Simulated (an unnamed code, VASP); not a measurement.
**FeSi2 (Linzhiite): VASP beside the unnamed code**

File INCAR:

```
SYSTEM = FeSi2
ALGO = Normal ; EDIFF = 1E-6
ENCUT = 520 ; ISIF = 2
ISMEAR = -1 ; ISPIN = 2
LASPH = .True. ; LCHARG = .True.
LELF = .True. ; LMAXMIX = 4
LMIXTAU = .True. ; LORBIT = 11
LREAL = .False. ; LVHAR = .True.
LWAVE = .False. ; MAGMOM = 3 0 0
METAGGA = R2SCAN ; NBANDS = 19
NELM = 100 ; PREC = Accurate
SIGMA = 0.05
```

KPOINTS

```
k-points
0
Gamma
  10 10 5
  0 0 0
```

Contents of POSCAR:

```
FeSi2
1.0
    2.6840000000      0.0000000000      0.0000000000
    0.0000000000      2.6840000000      0.0000000000
    0.0000000000      0.0000000000      5.1280000000
Fe Si
1 2
Direct
    0.0000000000      0.0000000000      0.0000000000
    0.5000000000      0.5000000000      0.7300000000
    0.5000000000      0.5000000000      0.2700000000
```

input.yaml

```yaml
crystal:
  lattice:
    - [2.684, 0.0, 0.0]
    - [0.0, 2.684, 0.0]
    - [0.0, 0.0, 5.128]
  atoms:
    - { symbol: Fe, position: [0.0, 0.0, 0.0], spin: 3.0 }
    - { symbol: Si, position: [0.5, 0.5, 0.73] }
    - { symbol: Si, position: [0.5, 0.5, 0.27] }
hamiltonian:
  xc: r2scan
  pseudopotentials: { kind: paw }
magnetization:
  spin_polarized: true
kpoints:
  mp_grid: { grid: [10, 10, 5] }
scf:
  occupations: { method: fermi_dirac, width: 0.05 }
output:
  forces: true
  stress: true
  eigenvalues: true
  write_density: true
  write_potential: true
  elf: true
  volumetric_format: npy
```

Alike in both runs: task single point; functional r2SCAN; k mesh 10 × 10 × 5; occupations fermi-dirac, width 0.05 eV; collinear spin, ferromagnetic start.

```csv
,VASP,unnamed code
version,VASP 6.6.1,unnamed code
potentials or method,"VASP PAW PBE potentials, release 64 (Fe, Si)",unnamed-code PAW
plane-wave cutoff (eV),520,500
valence electrons in the cell,16,24
```

```tsv
	VASP	unnamed code	unnamed code less VASP
gap on the k mesh at the Fermi level (eV)	none	none	-
pressure (GPa)	-0.9	-1.0	-0.16
largest component of the traceless stress (GPa)	1.98	1.81	-0.172
rms of the force components (eV/Å)	0.082	0.067	-0.0142
net moment per atom (μB)	0.05	0.05	0.000
size of the moment on the site where the two differ most (μB)	0.19	0.20	+0.006
```

Site moments also hang on the region over which each program counts them. Atom by atom the forces differ by 0.014 eV/Å (rms over components). A gap of «none» marks a metal or a gap that the smearing closes. The two sets of potentials don't hold the same shells in valence.

Caveats: the PAW data sets were made with another functional, which shifts forces and pressure a little (VASP); the magnetic or orbital state may not be the lowest (unnamed code); the PAW data sets come from PBE, with cores solved anew for the run's functional, which leaves a small shift of forces and pressure (unnamed code); the starting moments weren't kept (unnamed code).

How long it took:

- unnamed code: 17 s of wall time on 2 threads of an AMD EPYC (Zen 3), started by `dft run input.yaml --threads 2 --pin off --max-ram 5632MiB --backend cpu --events-out ev --progress --plain --runs-dir out`.

Each run was timed once on a shared host, so it is rough. A run may also have computed things that aren't shown. The unnamed code was a development build. These times show the scale of the cost.
